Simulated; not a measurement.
The calculation used an electronic-structure code, DFT PBE, scalar-relativistic, plane waves, PAW. Settings: cutoff 420 eV, Γ-centred meshes spaced at most about 0.3 Å⁻¹, and about 0.25 Å⁻¹ or finer for metals (2π included), Gaussian smearing. No spin polarisation in the final relaxations.

Temperature and zero-point effects are left out.

Two relaxed structures of Ba₂HfO₄:

A. Space group P6/mmm (No. 191), hexagonal, a = 3.773 Å, c = 10.505 Å. Ba is surrounded by 6 O at 2.73 Å and 1 Hf at 2.94 Å; Hf is surrounded by 12 O at 2.54 Å and 2 Ba at 2.94 Å; around O lie 3 O at 2.18 Å, 3 Hf at 2.54 Å, 1 O at 2.59 Å and 3 Ba at 2.73 Å.

B. Space group P6/mmm (No. 191), hexagonal, a = 4.335 Å, c = 12.007 Å. Ba has 1 O at 2.18 Å and 1 Hf at 3.82 Å; Hf is surrounded by 6 O at 2.17 Å, 6 O at 3.75 Å and 2 Ba at 3.82 Å; O on a site of symmetry mmm has 2 Hf at 2.17 Å and 4 O at 2.17 Å; around O on a site of symmetry 6/mmm lie 2 Ba at 2.18 Å.

Problem. Which would you expect to be lower, and how large is the difference?

Solution. A is lower, by 113 meV/atom. A has space group P6/mmm (No. 191), 18.5 Å³/atom and no gap on its mesh; B has space group P6/mmm (No. 191), 27.9 Å³/atom and no gap. Counting O atoms around Ba and Hf (those within 1.25 times the shortest such distance or 1.15 times the sum of covalent radii), A has Ba 6, Hf 12 and B has Ba 1, Hf 6. The denser one is the lower, and pressure would at first widen the difference. Both come from invented guesses. A third cell relaxed alike, in I4/mmm (a Materials Project cell), lies 1.87 eV/atom below the lower of the two.

Spin–orbit coupling, which can matter for Hf, is left out. Cells relaxed within their symmetry can be saddle points.

Cost: 3 of the runs behind this (PBE cell relaxation; inputs of 7 atoms) needed 26 s to 1.7 min of wall time each, on one thread of Intel Xeon Platinum 8488C (Sapphire Rapids). Launch command: `dft run input.yaml --threads 1 --pin off --max-ram 2560MiB --backend cpu --events-out ev --progress --plain --runs-dir out`. The hosts were shared, so the times are rough. The program was a development build.
